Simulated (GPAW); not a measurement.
# PbSe (Clausthalite) (Fm-3m) in GPAW: further runs

Aim: see how the results for PbSe (Clausthalite) move with the level of theory and the settings. Levels: TPSS+D4, LDA, optPBE-vdW. Tasks: equation of state, band structure.

Program: GPAW 26.7.0. These are calculated values, not measurements. Logs are shortened: lines on timing, memory, paths and dates and some standing lists are left out, and cuts for length are marked. The log counts tension as positive stress, the text compression.

**The experiment to reproduce.**

From a printed reference work, monograph, for a bulk crystal of PbSe: band gap 0.28 eV (direct) at 300 K; band gap 0.15 eV (direct) at 4.2 K.

The runs below are set against these values where they give the same quantity.

## (1) Starting point

Symmetry: Fm-3m, No. 225, cubic system. The conventional cell has a = 6.121 Å, b = 6.121 Å, c = 6.121 Å, α = 90.00°, β = 90.00°, γ = 90.00°. Pb (site symmetry m-3m) has 6 Se at 3.06 Å as nearest neighbours. Se (site symmetry m-3m) has 6 Pb at 3.06 Å as nearest neighbours.

## (2) Equation of state, TPSS+D4

Contents of run.py:

```python
from ase.calculators.mixing import SumCalculator
from ase.eos import EquationOfState
from ase.io import Trajectory, read
from ase.units import GPa
from dftd4.ase import DFTD4
from gpaw import GPAW, PW

atoms = read('PbSe.xyz')

traj = Trajectory('eos.traj', 'w')
volumes, energies = [], []
for x in [0.94, 0.96, 0.98, 1.0, 1.02, 1.04, 1.06]:
    a = atoms.copy()
    a.set_cell(atoms.cell * x**(1 / 3), scale_atoms=True)
    calc = GPAW(mode=PW(600),
                xc='MGGA_X_TPSS+MGGA_C_TPSS',
                kpts={'size': (6, 6, 6), 'gamma': True},
                occupations={'name': 'fermi-dirac', 'width': 0.05},
                nbands=19,
                convergence={'density': 1e-05, 'energy': 1e-05},
                eigensolver='davidson',
                maxiter=150,
                txt=f'eos-{x:.2f}.txt')
    a.calc = SumCalculator([calc, DFTD4(method='tpss')])
    energies.append(a.get_potential_energy())
    volumes.append(a.get_volume())
    p = -a.get_stress()[:3].mean() / GPa
    calc.write(f'eos-{x:.2f}.gpw')
    traj.write(a)
    print(f'{x:.2f} {volumes[-1]:10.4f} A^3 {energies[-1]:14.6f} eV {p:9.3f} GPa', flush=True)

v0, e0, B = EquationOfState(volumes, energies, eos='birchmurnaghan').fit()
print(f'V0 = {v0:.4f} A^3, E0 = {e0:.6f} eV, B0 = {B / GPa:.2f} GPa')
```

Contents of PbSe.xyz:

```xyz
2
Lattice="0.0000000000 3.0606500000 3.0606500000 3.0606500000 0.0000000000 3.0606500000 3.0606500000 3.0606500000 0.0000000000" Properties=species:S:1:pos:R:3 pbc="T T T"
Pb     0.0000000000      0.0000000000      0.0000000000
Se     3.0606500000      3.0606500000      3.0606500000
```

Potentials or basis: GPAW PAW data sets (gpaw-data 1.2.1), pw.

Started as:

```
> OMP_NUM_THREADS=1 python run.py
```

Log:

```text
__  _  _
 | _ |_)|_||  |
 |__||  | ||/\| - 26.7.0

Input parameters:
  mode=PW(ecut=600.0),
  convergence={'density': 1e-05, 'energy': 1e-05},
  eigensolver=Davidson(niter=2),
  kpts=MonkhorstPack(size=(6, 6, 6), gamma=True),
  maxiter=150,
  nbands=19,
  occupations=Occupations(name='fermi-dirac', width=0.05),
  xc=XC(name='MGGA_X_TPSS+MGGA_C_TPSS')

Diagonalizing LCAO Hamiltonian
Converting LCAO to pw mode

                Se

       Pb

Atoms  # Å, Bohr magnetons
|   | symbol |        x |        y |        z |    initial magnetic moments |
|---|--------|----------|----------|----------|-----------------------------|
| 0 |     Pb | 0.000000 | 0.000000 | 0.000000 | ( 0.0000,  0.0000,  0.0000) |
| 1 |     Se | 2.998170 | 2.998170 | 2.998170 | ( 0.0000,  0.0000,  0.0000) |

Unit cell  # Å
| periodic |        x |        y |        z |  lengths |    angles |
|----------|----------|----------|----------|----------|-----------|
|      yes | 0.000000 | 2.998170 | 2.998170 | 4.240053 | 60.000000 |
|      yes | 2.998170 | 0.000000 | 2.998170 | 4.240053 | 60.000000 |
|      yes | 2.998170 | 2.998170 | 0.000000 | 4.240053 | 60.000000 |

Number of symmetries: 48
Symmetry operations  # r_c * U_cc + t_c -> r_c
|    | kind |            matrix            |
|----|------|------------------------------|
|  0 |  σ   |  1, 0, 0,  1, 0,-1,  1,-1, 0 |
|  1 |  C2  |  1, 0, 0,  1,-1, 0,  1, 0,-1 |
|  2 |  E   |  1, 0, 0,  0, 1, 0,  0, 0, 1 |
|  3 |  σ   |  1, 0, 0,  0, 0, 1,  0, 1, 0 |
|  4 |  C4  |  1, 0,-1,  1, 0, 0,  1,-1, 0 |
|  5 |  S6  |  1, 0,-1,  1,-1, 0,  1, 0, 0 |
|  6 |  σ   |  1, 0,-1,  0, 1,-1,  0, 0,-1 |
|  7 |  C3  |  1, 0,-1,  0, 0,-1,  0, 1,-1 |
|  8 |  S6  |  1,-1, 0,  1, 0, 0,  1, 0,-1 |
|  9 |  C4  |  1,-1, 0,  1, 0,-1,  1, 0, 0 |
| 10 |  C3  |  1,-1, 0,  0,-1, 1,  0,-1, 0 |
| 11 |  σ   |  1,-1, 0,  0,-1, 0,  0,-1, 1 |
| 12 |  σ   |  0, 1, 0,  1, 0, 0,  0, 0, 1 |
| 13 |  C4  |  0, 1, 0,  0, 1,-1, -1, 1, 0 |
| 14 |  C3  |  0, 1, 0,  0, 0, 1,  1, 0, 0 |
| 15 |  S6  |  0, 1, 0, -1, 1, 0,  0, 1,-1 |
| 16 |  C2  |  0, 1,-1,  1, 0,-1,  0, 0,-1 |
| 17 |  σ   |  0, 1,-1,  0, 1, 0, -1, 1, 0 |
| 18 |  S4  |  0, 1,-1,  0, 0,-1,  1, 0,-1 |
| 19 |  C4  |  0, 1,-1, -1, 1, 0,  0, 1, 0 |
| 20 |  C3  |  0, 0, 1,  1, 0, 0,  0, 1, 0 |
| 21 |  σ   |  0, 0, 1,  0, 1, 0,  1, 0, 0 |
| 22 |  S6  |  0, 0, 1,  0,-1, 1, -1, 0, 1 |
| 23 |  C4  |  0, 0, 1, -1, 0, 1,  0,-1, 1 |
| 24 |  S4  |  0, 0,-1,  1, 0,-1,  0, 1,-1 |
| 25 |  C3  |  0, 0,-1,  0, 1,-1,  1, 0,-1 |
| 26 |  C2  |  0, 0,-1,  0,-1, 0, -1, 0, 0 |
| 27 |  S6  |  0, 0,-1, -1, 0, 0,  0,-1, 0 |
| 28 |  S4  |  0,-1, 1,  1,-1, 0,  0,-1, 0 |
| 29 |  C4  |  0,-1, 1,  0, 0, 1, -1, 0, 1 |
| 30 |  C2  |  0,-1, 1,  0,-1, 0,  1,-1, 0 |
| 31 |  σ   |  0,-1, 1, -1, 0, 1,  0, 0, 1 |
| 32 |  C3  |  0,-1, 0,  1,-1, 0,  0,-1, 1 |
| 33 |  S6  |  0,-1, 0,  0, 0,-1, -1, 0, 0 |
| 34 |  S4  |  0,-1, 0,  0,-1, 1,  1,-1, 0 |
| 35 |  C2  |  0,-1, 0, -1, 0, 0,  0, 0,-1 |
| 36 |  C2  | -1, 1, 0,  0, 1, 0,  0, 1,-1 |
| 37 |  S6  | -1, 1, 0,  0, 1,-1,  0, 1, 0 |
| 38 |  S4  | -1, 1, 0, -1, 0, 1, -1, 0, 0 |
| 39 |  C3  | -1, 1, 0, -1, 0, 0, -1, 0, 1 |
| 40 |  S6  | -1, 0, 1,  0, 0, 1,  0,-1, 1 |
| 41 |  C2  | -1, 0, 1,  0,-1, 1,  0, 0, 1 |
| 42 |  C3  | -1, 0, 1, -1, 1, 0, -1, 0, 0 |
| 43 |  S4  | -1, 0, 1, -1, 0, 0, -1, 1, 0 |
| 44 |  C2  | -1, 0, 0,  0, 0,-1,  0,-1, 0 |
| 45 |  i   | -1, 0, 0,  0,-1, 0,  0, 0,-1 |
| 46 |  σ   | -1, 0, 0, -1, 1, 0, -1, 0, 1 |
| 47 |  C2  | -1, 0, 0, -1, 0, 1, -1, 1, 0 |

BZ-sampling:
  Number of BZ points: 216
  Number of IBZ points: 16

  Monkhorst-Pack size: [6, 6, 6]
  Monkhorst-Pack shift: [0.08333333333333333, 0.08333333333333333, 0.08333333333333333]

K-points  # in reciprocal-cell coordinates
|     |                                coordinates |     weight |
|-----|--------------------------------------------|------------|
|   0 | (  0.00000000,   0.00000000,   0.00000000) | 0.00462963 |
|   1 | (  0.16666667,   0.16666667,   0.00000000) | 0.02777778 |
|   2 | (  0.16666667,   0.16666667,   0.16666667) | 0.03703704 |
|   3 | (  0.33333333,   0.16666667,   0.16666667) | 0.05555556 |
|   4 | (  0.33333333,   0.33333333,  -0.33333333) | 0.05555556 |
|   5 | (  0.33333333,   0.33333333,   0.00000000) | 0.02777778 |
|   6 | (  0.33333333,   0.33333333,   0.16666667) | 0.11111111 |
|   7 | (  0.33333333,   0.33333333,   0.33333333) | 0.03703704 |
|   8 | (  0.50000000,   0.33333333,  -0.33333333) | 0.11111111 |
|   9 | (  0.50000000,   0.33333333,  -0.16666667) | 0.05555556 |
| ... |                                            |            |
|  15 | (  0.50000000,   0.50000000,   0.50000000) | 0.01851852 |

Plane wave coefficients: 1820
Cutoff: 600.0 eV

Spin-components: 1 (collinear spins)
Bands:           19
Projectors:      11
Spin-degeneracy: 2
Datatype:        complex128

Parallelization:
  kpt:    1
  domain: 1
  band:   1

Density:
  Valence electrons: 20.0
  Components: 1
  Grid points: [24 24 24]
  Charge: 0.0  # |e|

Potential:
  Grid points: [24 24 24]

species:
  Pb:
    name:    Lead
    Z:       82.0
    valence: 14
    core:    68
    charge:  0.0  # [|e|]
    compensation charges:
      type: gauss
      rc: 0.38  # [Å]
      lmax: 2
    cutoffs:
      filter: 2.36  # [Å]
      core: 2.43  # [Å]
    projectors
    | kind |    occ | energy [eV] | rcut [Å] |
    |------|--------|-------------|----------|
    |   6s |  2.000 |     -11.969 |    1.259 |
    |   6p |  2.000 |      -3.506 |    1.275 |
    |   5d | 10.000 |     -21.211 |    1.217 |
    |    s |        |      15.243 |    1.259 |
    |    p |        |      23.705 |    1.275 |
    |    d |        |       6.001 |    1.217 |

    Using partial waves for Pb as LCAO basis

  Se:
    name:    Selenium
    Z:       34.0
    valence: 6
    core:    28
    charge:  0.0  # [|e|]
    compensation charges:
      type: gauss
      rc: 0.27  # [Å]
      lmax: 2
    cutoffs:
      filter: 1.77  # [Å]
      core: 2.67  # [Å]
    projectors
    | kind |    occ | energy [eV] | rcut [Å] |
    |------|--------|-------------|----------|
    |   4s |  2.000 |     -17.277 |    0.847 |
    |   4p |  4.000 |      -6.512 |    1.005 |
    |    s |        |       9.935 |    0.847 |
    |    p |        |      20.699 |    1.005 |
    |    d |        |       0.000 |    0.847 |

    Using partial waves for Se as LCAO basis

Reference energy: -633377.995495  # eV

eigensolver:
  Davidson
  Converge bands: occupied
  niter=2

density mixing:
  MSR1-Mixer
  Pratt-step length: 0.05
  Maximum mixing coefficient: 0.75
  Old densities: 10
  SVD Regularization: 0.005
  Good broyden scale: 1.0
  Trust region scale: 1.0
  Backstep threshold: 4.0
  History deletion threshold: 6.0
  Fourier metric: weight=20.0, sigma=0.015

occupation numbers:
  Fermi-Dirac:
    width: 0.0500  # eV

poisson solver:
  ecut: 4800.0  # eV

xc functional:
  name: MGGA_X_TPSS+MGGA_C_TPSS with 2 nearest neighbor stencil

convergence criteria:
- Maximum integral of absolute [dens]ity change: 1e-05 electrons / valence electron
- Maximum [total energy] change in last 3 cyles: 1e-05 eV / valence electron
- Maximum integral of absolute [eigenst]ate change: 4e-08 eV^2 / valence electron
maximum number of iterations: 150

SCF iterations
|iter     | |      energy | eigst |  dens |
|---------|-|-------------|-------|-------|
|iter:   1| |  138.633787 | +3.56 |       |
|iter:   2| |   -1.552561 | +0.46 | -0.94 |
|iter:   3| |   -1.676193 | -0.85 | -1.21 |
|iter:   4| |   -1.528676 | -2.32 | -1.24 |
|iter:   5| |   -1.423540 | -2.52 | -1.37 |
|iter:   6| |   -1.417747 | -2.41 | -1.60 |
|iter:   7| |   -1.428927 | -3.19 | -1.81 |
|iter:   8| |   -1.419333 | -3.87 | -1.89 |
|iter:   9| |   -1.415936 | -4.26 | -2.16 |
|iter:  10| |   -1.415523 | -5.13 | -2.29 |
|iter:  11| |   -1.415079 | -5.31 | -2.34 |
|iter:  12| |   -1.413785 | -4.04 | -2.40 |
|iter:  13| |   -1.413828 | -5.05 | -3.01 |
|iter:  14| |   -1.413844c| -5.81 | -3.52 |
|iter:  15| |   -1.413846c| -6.46 | -4.07 |
|iter:  16| |   -1.413846c| -7.22 | -4.72 |
|iter:  17| |   -1.413846c| -8.16c| -5.49c|

Converged in 17 steps
Energy contributions relative to reference atoms: (reference = -633377.995495)

Energy contributions:
  Kinetic:          23.477469
  Coulomb:         -23.042667
  Zero:              0.229179
  External:          0.000000
  Xc:               -2.076559
  Entropy:          -0.002534
  Spinorbit:         0.000000
  ----------------------------
  Free energy:      -1.415113
  Extrapolated:     -1.413846

dipole moment: (-25.387126, -25.387126, -25.387126)  # |e|*Ang

Fermi level: 7.001
Eigenvalues  # (at kpt = [0.000, 0.000, 0.000])
| band index |      eig [eV] | occ [0-2] |
|------------|---------------|-----------|
|          0 |       -10.149 |     2.000 |
|        ... |               |           |
|          2 |       -10.149 |     2.000 |
|          3 |       -10.145 |     2.000 |
|          4 |       -10.145 |     2.000 |
|          5 |        -7.437 |     2.000 |
|          6 |         0.799 |     2.000 |
|          7 |         4.688 |     2.000 |
[... 9 lines left out ...]
|         17 |        15.584 |     0.000 |
|         18 |        16.150 |     0.000 |

Gap: 0.027 eV
Transition (v -> c):
  (s=0, k=15, n=9, [0.50, 0.50, 0.50]) -> (s=0, k=15, n=10, [0.50, 0.50, 0.50])
No difference between direct/indirect transitions

Stress tensor  # eV/Ang^3
|         x |         y |         z |
|-----------|-----------|-----------|
| -0.033387 | -0.000000 | -0.000000 |
| -0.000000 | -0.033387 |  0.000000 |
| -0.000000 |  0.000000 | -0.033387 |

# Writing to eos-0.94.gpw (mode='')
```

Wall time 4.2 min (1 thread of Arm Neoverse V2, shared host); peak memory 0.99 GiB.

Results:

```
Equilibrium volume : 27.88 Å³/atom (rough: see the caveat)
Bulk modulus       : 57 GPa (rough)
```

Energy against volume, from the lowest point:
```csv
volume (Å³/atom),energy (meV/atom)
26.951,6.00
27.524,0.93
28.097,0.00
28.671,2.94
29.244,9.30
29.818,18.30
30.391,27.33
```

Caveat: the fit is doubtful: noisy points or a state that changes with volume; the PAW data sets were made with another functional, which shifts forces and pressure a little. Spin-orbit coupling is left out, which matters for the levels of Pb.

## (3) Band structure, LDA

Contents of run.py:

```python
from ase.dft.bandgap import bandgap
from ase.io import read, write
from ase.units import GPa
from gpaw import GPAW, PW, setup_paths

setup_paths.insert(0, '.')

atoms = read('PbSe.xyz')

calc = GPAW(mode=PW(600),
            xc='LDA',
            kpts={'size': (6, 6, 6), 'gamma': True},
            occupations={'name': 'fermi-dirac', 'width': 0.05},
            setups={'Pb': 'jth', 'Se': 'jth'},
            nbands=-9,
            convergence={'density': 1e-05, 'energy': 1e-05},
            maxiter=150,
            txt='gpaw.txt')
atoms.calc = calc
energy = atoms.get_potential_energy()
forces = atoms.get_forces()
stress = atoms.get_stress()
calc.write('gs.gpw')
write('result.traj', atoms)
print(f'Energy: {energy:.6f} eV')
print('Forces (eV/A):')
print(forces.round(4))
print('Stress (GPa):', (stress / GPa).round(3))
print('Fermi level:', round(calc.get_fermi_level(), 4), 'eV')
print(f'Gap: {bandgap(calc)[0]:.4f} eV, direct: {bandgap(calc, direct=True)[0]:.4f} eV')

path = atoms.cell.bandpath('GXWKGLUWLK,UX', npoints=60, eps=1e-4)
bs_calc = calc.fixed_density(kpts=path, symmetry='off', nbands=-20,
                             convergence={'bands': 'CBM+6.0', 'eigenstates': 1e-6}, txt='bands.txt')
bs = bs_calc.band_structure()
bs.write('bs.json')
print(f'Gap on the path: {bandgap(bs_calc)[0]:.4f} eV')
```

PbSe.xyz is that of step 2.

Potentials or basis: JTH PAW 2.0, LDA, pw.

Started as:

```
> OMP_NUM_THREADS=1 python run.py
```

gpaw.txt:

```text
__  _  _
 | _ |_)|_||  |
 |__||  | ||/\| - 26.7.0

Input parameters:
  mode=PW(ecut=600.0),
  convergence={'density': 1e-05, 'energy': 1e-05},
  kpts=MonkhorstPack(size=(6, 6, 6), gamma=True),
  maxiter=150,
  nbands=-9,
  occupations=Occupations(name='fermi-dirac', width=0.05),
  setups={'Pb': 'jth', 'Se': 'jth'},
  xc=XC(name='LDA')

Diagonalizing LCAO Hamiltonian
Converting LCAO to pw mode

                Se

       Pb

Atoms  # Å, Bohr magnetons
|   | symbol |        x |        y |        z |    initial magnetic moments |
|---|--------|----------|----------|----------|-----------------------------|
| 0 |     Pb | 0.000000 | 0.000000 | 0.000000 | ( 0.0000,  0.0000,  0.0000) |
| 1 |     Se | 3.060650 | 3.060650 | 3.060650 | ( 0.0000,  0.0000,  0.0000) |

Unit cell  # Å
| periodic |        x |        y |        z |  lengths |    angles |
|----------|----------|----------|----------|----------|-----------|
|      yes | 0.000000 | 3.060650 | 3.060650 | 4.328413 | 60.000000 |
|      yes | 3.060650 | 0.000000 | 3.060650 | 4.328413 | 60.000000 |
[... 200 lines left out ...]

Energy contributions:
  Kinetic:          12.317647
  Coulomb:         -12.557136
  Zero:              0.012591
  External:          0.000000
  Xc:               -8.751114
  Entropy:          -0.001500
  Spinorbit:         0.000000
  ----------------------------
  Free energy:      -8.979513
  Extrapolated:     -8.978763

dipole moment: (-22.948585, -22.948585, -22.948585)  # |e|*Ang

Fermi level: 4.680
Eigenvalues  # (at kpt = [0.000, 0.000, 0.000])
| band index |      eig [eV] | occ [0-2] |
|------------|---------------|-----------|
|          0 |       -12.117 |     2.000 |
|        ... |               |           |
|          2 |       -12.107 |     2.000 |
|          3 |       -12.107 |     2.000 |
|          4 |       -12.107 |     2.000 |
|          5 |        -9.028 |     2.000 |
|          6 |        -1.842 |     2.000 |
|          7 |         2.750 |     2.000 |
[... 9 lines left out ...]
|         17 |        12.840 |     0.000 |
|         18 |        13.707 |     0.000 |

Gap: 0.181 eV
Transition (v -> c):
  (s=0, k=15, n=9, [0.50, 0.50, 0.50]) -> (s=0, k=15, n=10, [0.50, 0.50, 0.50])
No difference between direct/indirect transitions

Forces  # eV/Ang
|        x |       y |       z |
|----------|---------|---------|
| -0.00000 | 0.00000 | 0.00000 |  # Pb   0
|  0.00000 | 0.00000 | 0.00000 |  # Se   1

Stress tensor  # eV/Ang^3
|        x |        y |        z |
|----------|----------|----------|
| 0.013319 | 0.000000 | 0.000000 |
| 0.000000 | 0.013319 | 0.000000 |
| 0.000000 | 0.000000 | 0.013319 |

# Writing to gs.gpw (mode='')
```

bands.txt:

```text
Diagonalizing LCAO Hamiltonian
Converting LCAO to pw mode
convergence criteria:
- Maximum integral of absolute [eigenst]ate change: 1e-06 eV^2 / valence electron
maximum number of iterations: 150

SCF iterations
|iter     | |      energy | eigst |  dens |
|---------|-|-------------|-------|-------|
|iter:   1| |             | +0.28 |       |
[... 67 lines left out ...]
         [0.39285714, 0.39285714, 0.71428571],
         [0.375     , 0.375     , 0.75      ],
         [0.625     , 0.25      , 0.625     ],
         [0.59375   , 0.1875    , 0.59375   ],
         [0.5625    , 0.125     , 0.5625    ],
         [0.53125   , 0.0625    , 0.53125   ],
         [0.5       , 0.        , 0.5       ]])),
  maxiter=150,
  nbands=-20,
  occupations=Occupations(name='fermi-dirac', width=0.05),
  setups={'Pb': 'jth', 'Se': 'jth'},
  symmetry=Symmetry(point_group=False, time_reversal=False),
  xc=XC(name='LDA')
```

Run time: 33 s. Hardware: 1 thread of Arm Neoverse V2, shared host; peak memory 0.25 GiB.

What came out:

```
Free energy             : -8.9795 eV
Pressure                : -2.1 GPa
Band gap on the k mesh  : 0.18 eV, direct
Band gap along the path : 0.18 eV, direct
```

Levels at the corners of the path, in eV from the valence-band top:
| point | band 8 | band 9 | band 10 | band 11 | band 12 | band 13 |
| --- | --- | --- | --- | --- | --- | --- |
| Γ | -1.84 | -1.84 | -1.84 | 4.63 | 4.63 | 4.63 |
| X | -4.98 | -3.21 | -3.21 | 3.68 | 5.53 | 5.53 |
| W | -4.22 | -4.22 | -0.75 | 1.80 | 4.90 | 4.90 |
| K | -4.57 | -2.70 | -2.40 | 3.33 | 3.96 | 5.37 |
| Γ | -1.84 | -1.84 | -1.84 | 4.63 | 4.63 | 4.63 |
| L | -1.41 | -1.41 | 0.00 | 0.18 | 1.62 | 1.62 |
| U | -4.57 | -2.70 | -2.40 | 3.33 | 3.96 | 5.37 |
| W | -4.22 | -4.22 | -0.75 | 1.80 | 4.90 | 4.90 |
| L | -1.41 | -1.41 | 0.00 | 0.18 | 1.62 | 1.62 |
| K | -4.57 | -2.70 | -2.40 | 3.33 | 3.96 | 5.37 |
| U | -4.57 | -2.70 | -2.40 | 3.33 | 3.96 | 5.37 |
| X | -4.98 | -3.21 | -3.21 | 3.68 | 5.53 | 5.53 |

Caveat: the program truncates these outside data sets; spin-orbit coupling is left out, which as a rule narrows the gap of such compounds by several tenths of an eV.

(Part 1 of 2 ends here.)
